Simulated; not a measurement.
# TiO: a faulty run and its cure

The input below was meant for crystalline TiO, with r2SCAN, plane waves and PAW.

```yaml
crystal:
  lattice:
    - [2.8516080131, 0.0, 0.0]
    - [-1.4258040066, 2.469564981, 0.0]
    - [0.0, 0.0, 5.567503]
  atoms:
    - { symbol: Ti, position: [0.3513609107, 0.6974201945, 0.2623449078] }
    - { symbol: Ti, position: [0.5864356228, 0.257773511, 0.7413264089] }
    - { symbol: O, position: [-0.0080750877, 0.0243527728, -0.0198194323] }
    - { symbol: O, position: [-0.0170790925, -0.0765522673, 0.520432862] }
basis:
  ecutwfc: 500
kpoints:
  mp_grid: { grid: [12, 12, 4] }
hamiltonian:
  xc: r2scan
scf:
  occupations: { method: gaussian, width: 0.1 }
output:
  forces: true
  stress: true
  eigenvalues: true
relax:
  adjacent_minimum: "off"
  f_tol: 0.005
  max_steps: 3
  cell: { stress_tol: 0.05 }
```

Command:

```bash
dft run input.yaml --threads 1 --pin off --max-ram 2560MiB --backend cpu --events-out ev --progress --plain --runs-dir out
```

From the log (HF is the Harris–Foulkes energy, dr2 the density residual in eV):

```text
SCF iter   1: HF=-6150.610112 eV  Δρ=2.50e-2  dr2=2.88e-1  dr2_τ=2.14e-1
SCF iter   2: HF=-6150.841326 eV  Δρ=1.08e-2  dr2=2.72e-2  dr2_τ=4.22e-3
SCF iter   3: HF=-6150.847878 eV  Δρ=5.40e-3  dr2=8.58e-3  dr2_τ=6.28e-4
SCF iter   4: HF=-6150.850551 eV  Δρ=2.10e-3  dr2=1.65e-3  dr2_τ=2.33e-4
   ...
SCF 1 converged in 10 iterations: F = -6150.850544 eV  dr2 = 2.67e-8
relax step   1: F+E_penalty+E_count = -6150.85054423 eV  Δ(F+E_penalty+E_count) = +0.000e0 eV  max|allowed force component| = 1.865e0 eV/Å  Δτ_max = 0.0000 Å  P = +2.824 GPa  Ω = 39.208 Å³  (10 SCF iters, dr2 threshold 1.00e-7 eV, accepted)
Crystal: 4 atoms, lattice volume = 38.702 Å³
Basis set: ecut = 500 eV, 979 PW (Γ), exchange–correlation on 96×96×180 points (64 copies of the dense FFT grid, shifted against one another)
Initial density: handed on by an earlier stage of this run
SCF 2 converged in 9 iterations: F = -6151.276587 eV  dr2 = 2.32e-7
relax step   2: F+E_penalty+E_count = -6151.27658715 eV  Δ(F+E_penalty+E_count) = -4.260e-1 eV  max|allowed force component| = 1.103e0 eV/Å  Δτ_max = 0.0919 Å  P = +1.240 GPa  Ω = 38.702 Å³  energy of the carried Pulay correction = +4.710e-4 eV  (9 SCF iters, dr2 threshold 4.00e-7 eV, accepted)
Crystal: 4 atoms, lattice volume = 37.811 Å³
Basis set: ecut = 500 eV, 957 PW (Γ), exchange–correlation on 96×96×180 points (64 copies of the dense FFT grid, shifted against one another)
SCF iter  10: HF=-6151.473724 eV  Δρ=3.18e-6  dr2=3.46e-9  dr2_τ=3.35e-10
SCF iter  11: HF=-6151.473724 eV  Δρ=9.33e-7  dr2=3.48e-10  dr2_τ=3.24e-11
SCF iter  12: F=-6151.473724 eV  HF=-6151.473724 eV  Δρ=2.73e-7  dr2=2.17e-11  dr2_τ=2.29e-12
SCF 3 converged in 12 iterations: F = -6151.473724 eV  dr2 = 2.17e-11
relax step   3: F+E_penalty+E_count = -6151.47372401 eV  Δ(F+E_penalty+E_count) = -1.971e-1 eV  max|allowed force component| = 6.556e-1 eV/Å  Δτ_max = 0.1107 Å  P = +3.852 GPa  Ω = 37.811 Å³  energy of the carried Pulay correction = +1.317e-3 eV  (12 SCF iters, accepted)
Step failed. What follows is not a result of the run: it is the report of the last solve that finished, which converged after 12 SCF iterations.
Free energy (F): -6151.473724 eV
E sigma→0 (E₀):  -6151.472790 eV
Entropy (-TS):   -0.001868 eV (-0.467 meV/atom)
Fermi energy:    17.621001 eV
--- Forces (eV/Å), atoms counted from 1 ---
  atom   1  Ti     0.14371606    -0.14329841     0.65564639
  atom   2  Ti     0.30378340     0.03450318    -0.18780452
  atom   3  O     -0.16699334     0.03338090    -0.49974639
  atom   4  O     -0.28050700     0.07540094     0.03192249
--- Stress (GPa, compression-positive) ---
        6.251192       0.917872       0.653405
        0.917873       1.619903       0.468650
        0.653406       0.468650       3.223908
  P = ⅓ Tr σ = 3.6983 GPa (36.983 kbar)
```

Problem. What is wrong, and how is it cured?

Solution. The fault is a relaxation cut at too few steps. Forces or stress still stood over their tolerances at the last step allowed. The cure is more steps.

Fix:

```diff
 relax:
-  max_steps: 3
+  max_steps: 100
```

With the mended input the run converges and gives a pressure of 0.02 GPa, no gap.

The mended run took 6.5 min on 1 thread of Arm Neoverse V2, with other jobs on the host, peak memory 0.71 GiB.

This form isn't the usual stable structure of the compound.